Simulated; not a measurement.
I need a calculation of the dielectric tensor and Born charges of H₄IN, space group Imm2. Use the program's Python interface. Level of theory: PBEsol, PAW, the default cutoff (420 eV here), 3×4×3 k-points, fixed occupations.

```xyz
6
Lattice="-2.6415 3.6238 2.5196 2.6415 -3.6238 2.5196 2.6415 3.6238 -2.5196" Properties=species:S:1:pos:R:3 pbc="T T T"
H    -1.8029    3.6238    1.8659
H     1.8029    3.6238    1.8659
H     0.0000    0.8472    0.5285
H     0.0000    6.4004    0.5285
I     0.0000    3.6238    0.0506
N     0.0000    0.0000    4.9923
```

The script, `h4in_eps.py`:
```python
"""Response of H4IN to an electric field."""

import warnings

import dft as az
import numpy as np

warnings.simplefilter("ignore", az.DeckWarning)

xtal = (
    az.Lattice.from_parameters(5.28307, 7.247596, 5.039284, alpha=90, beta=90, gamma=90)
    .space_group(44, hermann_mauguin="Imm2")
    .atom("H", [0.658733, 0.5, 0.370268])
    .atom("H", [0.0, 0.116895, 0.104874])
    .atom("I", [0.0, 0.5, 0.01004])
    .atom("N", [0.0, 0.0, 0.990676])
    .primitive()
)

# an insulator: whole occupations
calculation = xtal.calculation().kpoints(length=14).functional("pbesol").occupations("fixed").dielectric()
done = calculation.run(threads=1)
response = done.dielectric
eps = np.asarray(response.eps_inf)

values = np.linalg.eigvalsh(eps)
print("principal values of eps_inf:", np.round(values, 3))
print("refractive indices:", np.round(np.sqrt(values), 3))
for site, z in zip(done.lattice.sites, response.zstar_e):
    print(f"{site.symbol:2s} Z* trace/3 = {np.trace(z) / 3:+.3f} e")
print(f"charge neutrality missed by {response.zstar_sum_residual_pre_e:.4f} e before the sum rule")
```

```console
$ python h4in_eps.py
principal values of eps_inf: [2.896 2.941 2.954]
refractive indices: [1.702 1.715 1.719]
H  Z* trace/3 = +0.581 e
H  Z* trace/3 = +0.581 e
H  Z* trace/3 = +0.484 e
H  Z* trace/3 = +0.484 e
I  Z* trace/3 = -1.171 e
N  Z* trace/3 = -0.959 e
charge neutrality missed by 0.0044 e before the sum rule
```

Caveats:
- The Fermi level of a run with fixed occupations marks the highest occupied state on its mesh, not mid-gap.
- The k-point mesh is coarse, and energy and stress weren't tested for convergence.
- The mesh has less symmetry than the crystal, which the program warned of.
- Averages over directions belong to no single polarisation, least of all in layered crystals.
- Pressure is positive in compression.
- This cell is a computed structure, which may not be the phase found in nature.
- This is the electronic (clamped-ion) response; a semilocal gap that is too small tends to raise it. The typed mesh is that of the SCF; the response is solved on denser meshes that the run picks.
- The script silences the warnings on its input, which a real study should read.
- Timing: 82 s on 1 thread of Arm Neoverse V1 (shared host), peak memory 0.79 GiB.

(Lines on the test bed's own set-up are left out of the output.)
